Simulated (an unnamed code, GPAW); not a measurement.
## A script for GaAs (GLLB-SC)

These are simulated results from GPAW 26.7.0, not measurements. The cell began as a database structure and was relaxed with r2SCAN in plane waves (unnamed code). All runs are without spin polarisation.

Space group P6_3mc (No. 186), hexagonal; a = 3.995 Å, c = 6.583 Å in the conventional setting, 22.75 Å³ an atom. Around Ga lie 4 As at 2.45–2.46 Å; around As lie 4 Ga at 2.45–2.46 Å.

GLLB-SC is a model potential. Its fundamental gap is the Kohn-Sham gap plus a derivative discontinuity, which the script evaluates at the band edges among the listed k points. Its total energy isn't variational and serves nothing here.

Input script:

```python
import json
from ase import Atoms
from gpaw import GPAW, PW, FermiDirac

atoms = Atoms(['Ga', 'Ga', 'As', 'As'],
              cell=[[3.994909, 0.0, 0.0], [-1.997454, 3.459693, -0.0], [0.0, 0.0, 6.583033]],
              scaled_positions=[[0.333333, 0.666667, 1.000046], [0.666667, 0.333333, 0.500046], [0.333333, 0.666667, 0.373954], [0.666667, 0.333333, 0.873954]],
              pbc=True)
calc = GPAW(mode=PW(400), xc='GLLBSC', kpts={'size': (6, 6, 4), 'gamma': True},
            occupations=FermiDirac(0.02), maxiter=100, legacy_gpaw=True, txt='gpaw.txt')
atoms.calc = calc
res = {'energy': atoms.get_potential_energy(force_consistent=True)}
res['electrons'] = calc.get_number_of_electrons()
res['k'] = calc.get_ibz_k_points().tolist()
res['levels'] = [calc.get_eigenvalues(kpt=i).tolist() for i in range(len(res['k']))]
points = [[0.0, 0.0, 0.0], [0.5, 0.0, 0.0], [0.333333, 0.333333, 0.0], [0.0, 0.0, 0.5], [0.5, 0.0, 0.5], [0.333333, 0.333333, 0.5]]
bands = calc.fixed_density(kpts=points, symmetry='off', nbands=round(res['electrons']) // 2 + 6, convergence={'bands': -2}, txt='bands.txt')
res['points'] = [bands.get_eigenvalues(kpt=i).tolist() for i in range(len(points))]
homo, lumo = bands.get_homo_lumo()
potential = calc.hamiltonian.xc.response.calculate_discontinuity_potential(homo, lumo)
res['discontinuity'] = bands.hamiltonian.xc.response.calculate_discontinuity(potential)
json.dump(res, open('results.json', 'w'))
print('free energy (eV):', round(res['energy'], 5))
```

Command: `python run.py`.

The log gpaw.txt, trimmed of paths, versions and times, then the last line on the terminal. An iter line gives the energy in eV and the logarithms of the changes of orbitals (plane waves alone) and density (c: converged):

```
___ ___ ___ _ _ _
 |   |   |_  | | | |

 | | | | | . | | | |

 |__ |  _|___|_____|  26.7.0
 |___|_|

Input parameters:
  kpts: {gamma: True,
         size: (6, 6, 4)}
  maxiter: 100
  mode: {ecut: 400.0,
         name: pw}
  occupations: {fixmagmom: False,
                name: fermi-dirac,
                width: 0.02}
  xc: GLLBSC

System changes: positions, numbers, cell, pbc, initial_charges, initial_magmoms

Initialize ...

species:
  Ga:
    name:    Gallium
    Z:       31.0
    valence: 3
    core:    28
    charge:  0.0  # [|e|]
    compensation charges:
      type: gauss
      rc: 0.37  # [Å]
      lmax: 2
    cutoffs:
      filter: 2.06  # [Å]
      core: 4.02  # [Å]
    projectors
    | kind |    occ | energy [eV] | rcut [Å] |

    |------|--------|-------------|----------|

    |   4s |  2.000 |      -9.380 |    1.164 |

    |   4p |  1.000 |      -3.146 |    1.164 |

    |    s |        |      17.831 |    1.164 |

    |    p |        |      24.065 |    1.164 |

    |    d |        |       0.000 |    1.164 |

    Using partial waves for Ga as LCAO basis

  As:
    name:    Arsenic
    Z:       33.0
    valence: 5
    core:    28
    charge:  0.0  # [|e|]
    compensation charges:
      type: gauss
      rc: 0.33  # [Å]
      lmax: 2
    cutoffs:
      filter: 1.87  # [Å]
      core: 2.96  # [Å]
    projectors
    | kind |    occ | energy [eV] | rcut [Å] |

    |------|--------|-------------|----------|

    |   4s |  2.000 |     -16.478 |    1.058 |

    |   4p |  3.000 |      -7.456 |    1.058 |

    |    s |        |      10.734 |    1.058 |

    |    p |        |      19.755 |    1.058 |

    |    d |        |       0.000 |    1.058 |

    Using partial waves for As as LCAO basis

Reference energy: -228605.119447  # eV

Spin-paired calculation

Convergence criteria:
 Maximum [total energy] change in last 3 cyles: 0.0005 eV / valence electron
 Maximum integral of absolute [dens]ity change: 0.0001 electrons / valence electron
 Maximum integral of absolute [eigenst]ate change: 4e-08 eV^2 / valence electron
 Maximum number of scf [iter]ations: 100
 (Square brackets indicate name in SCF output, whereas a 'c' in
 the SCF output indicates the quantity has converged.)

Symmetries present (total): 1

  ( 1  0  0)
  ( 0  1  0)
  ( 0  0  1)

144 k-points: 6 x 6 x 4 Monkhorst-Pack grid + [1/12,1/12,1/8]
76 k-points in the irreducible part of the Brillouin zone
       k-points in crystal coordinates                weights
   0:     0.00000000    0.00000000    0.00000000          1/144
   1:     0.00000000    0.00000000    0.25000000          2/144
   2:     0.00000000    0.00000000    0.50000000          1/144
   3:     0.00000000    0.16666667   -0.25000000          2/144
   4:     0.00000000    0.16666667    0.00000000          2/144
   5:     0.00000000    0.16666667    0.25000000          2/144
   6:     0.00000000    0.16666667    0.50000000          2/144
   7:     0.00000000    0.33333333   -0.25000000          2/144
   8:     0.00000000    0.33333333    0.00000000          2/144
   9:     0.00000000    0.33333333    0.25000000          2/144
          ...
  75:     0.50000000    0.50000000    0.50000000          1/144

Wave functions: Plane wave expansion
  Cutoff energy: 400.000 eV
  Number of coefficients (min, max): 1620, 1677
  Pulay-stress correction: 0.000000 eV/Ang^3 (de/decut=0.000000)
  Using FFTW library
  ScaLapack parameters: grid=1x1, blocksize=None
  Wavefunction extrapolation:
    Improved wavefunction reuse through dual PAW basis

Occupation numbers: Fermi-Dirac:
  width: 0.0200  # eV

Eigensolver
   Davidson(niter=2)

Densities:
  Coarse grid: 20*20*32 grid
  Fine grid: 40*40*64 grid
  Total Charge: 0.000000

Density mixing:
  Method: separate
  Backend: msr1
  Linear mixing parameter: 0.05
  old densities: 10
  Width of damping distribution: 1.1
  Damping of long wavelength oscillations: 20

Hamiltonian:
  XC and Coulomb potentials evaluated on a 40*40*64 grid
  Using the GLLBSC Exchange-Correlation functional
  External potential:
    NoExternalPotential

XC parameters: GLLBSC functional being used consists of
  -----------------------------------------------------------------------
  | Weight | Module     | Description                                   |

  -----------------------------------------------------------------------
  |  1.000 | SCREENING  | GGA_X_PBE_SOL with 2 nearest neighbor stencil |

  |  1.000 | RESPONSE   | eps=0.0500 eV                                 |

  |  1.000 | XC         | GGA_C_PBE_SOL with 2 nearest neighbor stencil |

  -----------------------------------------------------------------------

Total number of cores used: 1

Number of atoms: 4
Number of atomic orbitals: 16
Number of bands in calculation: 14
Number of valence electrons: 16
Bands to converge: occupied

... initialized

Initializing position-dependent things.

Density initialized from atomic densities
Creating initial wave functions:
  14 bands from LCAO basis set
Positions:
   0 Ga    -0.000002    2.306463    6.583336    ( 0.0000,  0.0000,  0.0000)
   1 Ga     1.997457    1.153230    3.291819    ( 0.0000,  0.0000,  0.0000)
   2 As    -0.000002    2.306463    2.461752    ( 0.0000,  0.0000,  0.0000)
   3 As     1.997457    1.153230    5.753268    ( 0.0000,  0.0000,  0.0000)

Unit cell:
           periodic     x           y           z      points  spacing
  1. axis:    yes    3.994909    0.000000    0.000000    20     0.1730
  2. axis:    yes   -1.997454    3.459693   -0.000000    20     0.1730
  3. axis:    yes    0.000000    0.000000    6.583033    32     0.2057

  Lengths:   3.994909   3.994909   6.583033
  Angles:   90.000000  90.000000 119.999991

Effective grid spacing dv^(1/3) = 0.1923

iter:   1   -16.843602
iter:   2   -17.750159   -1.28  -0.78
iter:   3   -17.077592   -1.26  -0.77
iter:   4   -17.341541   -2.25  -1.07
iter:   5   -17.655558   -2.10  -1.05
iter:   6   -17.573240   -3.06  -1.59
iter:   7   -17.573921   -3.14  -1.42
iter:   8   -17.606368   -3.29  -1.91
iter:   9   -17.582053   -4.73  -2.72
iter:  10   -17.587998   -4.94  -2.64
iter:  11   -17.584249c  -6.02  -3.51
iter:  12   -17.584272c  -6.87  -3.50
iter:  13   -17.584166c  -7.74c -4.53c

Converged after 13 iterations.

Energy contributions relative to reference atoms: (reference = -228605.119447)

Kinetic:        +88.047958
Potential:      -79.114599
External:        +0.000000
XC:             -27.033358
Entropy (-ST):   -0.000000
Local:           +0.515832
SIC:             +0.000000
--------------------------
Free energy:    -17.584166
Extrapolated:   -17.584166

GLLBSC response reference energy: 4.26525 eV (from HOMO)

Showing only first 2 kpts
 Kpt  Band  Eigenvalues  Occupancy
  0     6      4.26506    2.00000
  0     7      4.26510    2.00000
  0     8      5.00739    0.00000
  0     9      5.18154    0.00000

  1     6      4.04061    2.00000
  1     7      4.04063    2.00000
  1     8      5.37896    0.00000
  1     9      6.22428    0.00000

Fermi level: 4.64576

Gap: 0.742 eV
Transition (v -> c):
  (s=0, k=0, n=7, [0.00, 0.00, 0.00]) -> (s=0, k=0, n=8, [0.00, 0.00, 0.00])
No difference between direct/indirect transitions

free energy (eV): -17.58417
```

The gap in the log is over the mesh alone; results.json adds the listed points. GLLB-SC gives a gap of 0.97 eV (0.742 eV Kohn-Sham over the listed points plus 0.233 eV discontinuity). On the same cell, plane-wave PBE (unnamed code, 12×12×4 k points and the special points) gives a gap of 0.47 eV and r2SCAN a gap of 0.97 eV; on shared hosts these took about 20 and 49 core-seconds on the 4-atom cell. Semilocal gaps usually lie below measured ones.

The runs are scalar-relativistic, without spin-orbit coupling.
